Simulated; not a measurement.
Debugging band-curvature effective masses by finite differences of KNbO₃, space group P4mm (unnamed code's Python interface).

`knbo3.py`
```python
# -*- coding: utf-8 -*-
import dft as az
import numpy as np

SCF_TOL = 1e-10
FILLING = 'fixed'

system = (
    az.Lattice.of((3.996, 0.0, 0.0), (0.0, 3.996, 0.0), (0.0, 0.0, 4.063))
    .atom('K', (0.0, 0.0, 0.018))
    .atom('Nb', (0.5, 0.5, 0.5))
    .atom('O', (0.5, 0.5, 0.044))
    .atom('O', (0.5, 0.0, 0.54))
    .atom('O', (0.0, 0.5, 0.54))
)

model = system.calculation()
model = model.kpoints(6)
model = model.functional(az.Functional.PBE)
model = model.basis(31 * az.Ry)
model = model.scf(tolerance=SCF_TOL)
model = model.occupations(FILLING)
out = model.band_table().run(threads=1, backend='cpu')
summary = out.report()
levels = np.array(summary['eigenvalues_ev'])
filled = round(summary['n_electrons'] / 2)
edges = {'top filled band': (filled - 1, levels[:, filled - 1].argmax()), 'lowest empty band': (filled, levels[:, filled].argmin())}
gap = levels[:, filled].min() - levels[:, filled - 1].max()
print(f'gap on the mesh {gap:.3f} eV')
if gap <= 0.05:
    print('no gap: band-edge masses have no meaning here')
    edges = {}
reciprocal = 2 * np.pi * np.linalg.inv(out.lattice.cell_ang).T
step = 0.01  # 1/A

pairs = [(0, 1), (0, 2), (1, 2)]
moves = [sign * axis for axis in np.eye(3) for sign in (-1, 1)]
moves += [s1 * np.eye(3)[i] + s2 * np.eye(3)[j] for i, j in pairs for s1 in (1, -1) for s2 in (1, -1)]
for name, (band, index) in edges.items():
    together = int(np.sum(np.abs(levels[index] - levels[index, band]) < 2e-3))
    print(name, 'at k =', np.round(summary['kpoints_frac'][index], 4), f'E = {levels[index, band]:.4f} eV, degeneracy {together}')
    centre = np.array(summary['kpoints_frac'][index]) @ reciprocal
    points = [centre] + [centre + step * move for move in moves]
    table = model.band_structure(points, intervals=1, cartesian=True).run(threads=1, backend='cpu').band_structure().channels[0].eigenvalues_ev
    if together > 1:
        level = np.flatnonzero(np.abs(levels[index] - levels[index, band]) < 2e-3)
        along = (table[1, level] + table[2, level] - 2 * table[0, level]) / step ** 2
        print('  degenerate level, no single mass tensor; masses of its branches along x:', np.round(7.61996 / along, 3), 'm_e')
        continue
    e = table[:, band]
    hessian = np.diag((e[1:7:2] + e[2:7:2] - 2 * e[0]) / step ** 2)
    for (i, j), (pp, pm, mp, mm) in zip(pairs, e[7:].reshape(3, 4)):
        hessian[i, j] = hessian[j, i] = (pp - pm - mp + mm) / (4 * step ** 2)
    curvatures, axes = np.linalg.eigh(hessian)
    slope = (e[2:7:2] - e[1:7:2]) / (2 * step)
    print('  slope (eV A):', np.round(slope, 3) + 0.0, '' if np.abs(slope).max() < 0.05 else '- no extremum here, so these are local curvatures and no band-edge masses')
    for curvature, axis in zip(curvatures, axes.T):
        print(f'  principal mass {7.61996 / curvature:8.3f} m_e along', np.round(axis, 2) + 0.0)
```

`python knbo3.py` gives:
```text
Traceback (most recent call last):
  File "knbo3.py", line 24, in <module>
    summary = out.report()
TypeError: 'dict' object is not callable
```

What is wrong, and how is it mended?

The fault: report is a dict, not a method. The change:

```diff
--- before
+++ after
@@ -23,3 +23,3 @@
 out = model.band_table().run(threads=1, backend='cpu')
-summary = out.report()
+summary = out.report
 levels = np.array(summary['eigenvalues_ev'])
```

After the fix:

```console
$ python knbo3.py
gap on the mesh 1.592 eV
top filled band at k = [-0.5 -0.5 -0.5] E = 8.3206 eV, degeneracy 1
  slope (eV A): [0. 0. 0.]
  principal mass   -1.394 m_e along [-0.81  0.58  0.  ]
  principal mass   -1.394 m_e along [-0.58 -0.81  0.  ]
  principal mass  -27.335 m_e along [0. 0. 1.]
lowest empty band at k = [0. 0. 0.] E = 9.9126 eV, degeneracy 1
  slope (eV A): [0. 0. 0.]
  principal mass    9.071 m_e along [0. 0. 1.]
  principal mass    0.276 m_e along [0.95 0.3  0.  ]
  principal mass    0.276 m_e along [-0.3   0.95  0.  ]
```

What to keep in mind:
- Absolute energies stand on the zero of these potentials, so only differences at equal settings mean something. A total without «per atom» is that of the whole cell that was run.
- No spin polarisation was allowed.
- Semilocal gaps usually lie well under measured ones.
- The computed bands are complete only to about 5.5 eV above the Fermi level.
- The structure is a deposited one; some such entries were measured under pressure or heat, so a shift against it needn't be the functional's error alone.
- Gaps and levels are Kohn-Sham values on a finite set of k-points, without spin-orbit coupling.
- The masses are finite-difference curvatures at extrema found on a coarse mesh, which needn't be the true band edges; a step that is long against the gap makes them too heavy. At a valence maximum the curvature is negative (the hole mass is its size); mixed signs mark a saddle. Spin-orbit coupling is left out, and light masses scale with the Kohn-Sham gap.
- Run time: 28 s on 1 thread of Arm Neoverse V1, on a shared host, peak memory 0.44 GiB.
